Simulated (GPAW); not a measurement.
Runs of GPAW 26.7.0 on Co. The structure is hexagonal, space group P6_3/mmc (No. 194). The conventional cell has a = 2.472 Å, b = 2.472 Å, c = 4.021 Å, α = 90.00°, β = 90.00°, γ = 120.00°. Around Co (site symmetry -6m2) lie 12 Co at 2.47 Å. 

| task | level | potentials or basis | cell | k mesh | smearing | older calculator (legacy_gpaw) | band path | band points | eigensolver | optimizer | gap on the mesh (eV) | pressure (GPa) | moment (μB) |
| --- | --- | --- | --- | --- | --- | --- | --- | --- | --- | --- | --- | --- | --- |
| band structure | PBE | GPAW PAW data sets (gpaw-data 1.2.1), pw | as given | 9 × 9 × 5 | fermi-dirac 0.05 eV | - | GMKGALHA,LM,KH | 100 | - | - | - | 3.7 | 3.07 |
| band structure | LDA | the program's PAW data sets (release 1.2.1) made for this functional, pw | as given | 9 × 9 × 5 | fermi-dirac 0.05 eV | - | GMKGALHA,LM,KH | 60 | - | - | - | (a) | 3.04 |
| band structure | SOGGA | PAW data sets generated in the run's folder for this functional, pw | as given | 9 × 9 × 5 | fermi-dirac 0.05 eV | - | GMKGALHA,LM,KH | 100 | - | - | - | -6.8 | 3.07 |
| band structure | BLYP | PAW data sets generated in the run's folder for this functional, pw | as given | 12 × 12 × 7 | fermi-dirac 0.05 eV | - | GMKGALHA,LM,KH | 80 | davidson | - | - | 13.9 | (b) |
| relaxation of cell and atoms | PBE | GPAW PAW data sets (gpaw-data 1.2.1), pw | relaxed | 9 × 9 × 5 | fermi-dirac 0.05 eV | - | - | - | - | LBFGS | none | 0.1 | 3.08 |
| band structure | optB88-vdW | GPAW PAW data sets (gpaw-data 1.2.1), pw | as given | 9 × 9 × 5 | fermi-dirac 0.05 eV | yes | GMKGALHA,LM,KH | 100 | - | - | - | - | 3.04 |
| band structure | RPBE | the program's PAW data sets (release 1.2.1) made for this functional, pw | as given | 12 × 12 × 7 | fermi-dirac 0.05 eV | - | GMKGALHA,LM,KH | 80 | - | - | - | 11.0 | 3.24 |
| single point | PBE | GPAW PAW data sets (gpaw-data 1.2.1), pw | as given | 12 × 12 × 7 | gaussian 0.013 eV | - | - | - | - | - | none | 4.8 | 3.22 |
| band structure | r2SCAN | GPAW PAW data sets (gpaw-data 1.2.1), pw | as given | 9 × 9 × 5 | fermi-dirac 0.05 eV | - | GMKGALHA,LM,KH | 80 | - | - | - | (c) | 3.52 |
| single point | PBE | GPAW PAW data sets (gpaw-data 1.2.1), pw | as given | 12 × 12 × 7 | gaussian 0.012 eV | - | - | - | - | - | none | 4.8 | 3.22 |
| band structure | TASK | GPAW PAW data sets (gpaw-data 1.2.1), pw | as given | 9 × 9 × 5 | fermi-dirac 0.05 eV | - | GMKGALHA,LM,KH | 100 | - | - | - | 7.0 | (d) |

Alike in all rows: spin collinear, ferromagnetic start; cutoff (eV) 600.

Q: Estimate the missing entries.

A: (a) -14.7; (b) 3.13; (c) 0.8; (d) 3.74.

Caveats: the PAW data sets were made with another functional, which shifts forces and pressure a little (some runs); each step starts from the last one's moments, so a moment once lost doesn't come back (some runs); the real-space grid changes only in steps as the cell moves (some runs).

A k mesh can miss the band edges.

A gap of «none» marks a metal or a gap under the smearing width.

Not every run made on this cell is shown here.

Timing: 11 timed runs behind this (inputs of 2 atoms) took 40 s to 2.5 min of wall time each (median 59 s), on one thread of various Arm Neoverse and Intel Xeon processors. Among them: LDA band structure, 40 s; optB88-vdW band structure, 49 s; PBE single point (2 runs), 59 s each; SOGGA band structure, 65 s; RPBE band structure, 90 s; TASK band structure, 2.5 min. This isn't a like-for-like benchmark. The hosts were shared with other jobs, which can slow a run.
